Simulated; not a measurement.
Contact densities of SrCd against volume

```
Sr Cd
1.0
     4.03563    0.00000    0.00000
     0.00000    4.03563    0.00000
     0.00000    0.00000    4.03563
Sr Cd
1 1
Cartesian
  2.0178 2.0178 2.0178
  0.0000 0.0000 0.0000
```

Atoms are numbered in the order listed.

Structure from Materials Project entry mp-30496 (possibly hypothetical), not relaxed further.

Level of theory: DFT, r2SCAN, all-electron PAW with datasets made for the crystal, scalar-relativistic.

Settings: a Γ-centred 9×9×9 k mesh, Fermi–Dirac smearing of 0.05 eV, cutoff 240 eV (chosen by the program for this cell), no spin polarisation.

The contact density is the mean electron density over the nuclear volume; its changes follow the s electrons' response to bonding and compression. Changes below are taken from the unscaled cell, where it is 400526 e/Å³ at Sr1, 1.03425e+06 e/Å³ at Cd2.

```
V/V(cell)  P (GPa)  Δρ(0) Sr1 (e/Å³)  Δρ(0) Cd2 (e/Å³)
   0.9405      2.0                 ?                 ?
   1.0000      0.1              0.00              0.00
   1.0600     -1.3             -0.67                 ?
```

Fill in "Δρ(0) Sr1 (e/Å³)" for the row "0.9405".

0.85.

Fill in "Δρ(0) Cd2 (e/Å³)" for the row "0.9405".

3.11.

Give the missing entry: row "1.0600", column "Δρ(0) Cd2 (e/Å³)".

-2.45.

The datasets are made afresh for each cell, so very small changes are uncertain.

Timing: 3 timed runs behind this (inputs of 2 atoms) took 14 to 26 s of wall time each, on one thread (processor not recorded). The program was a development build.
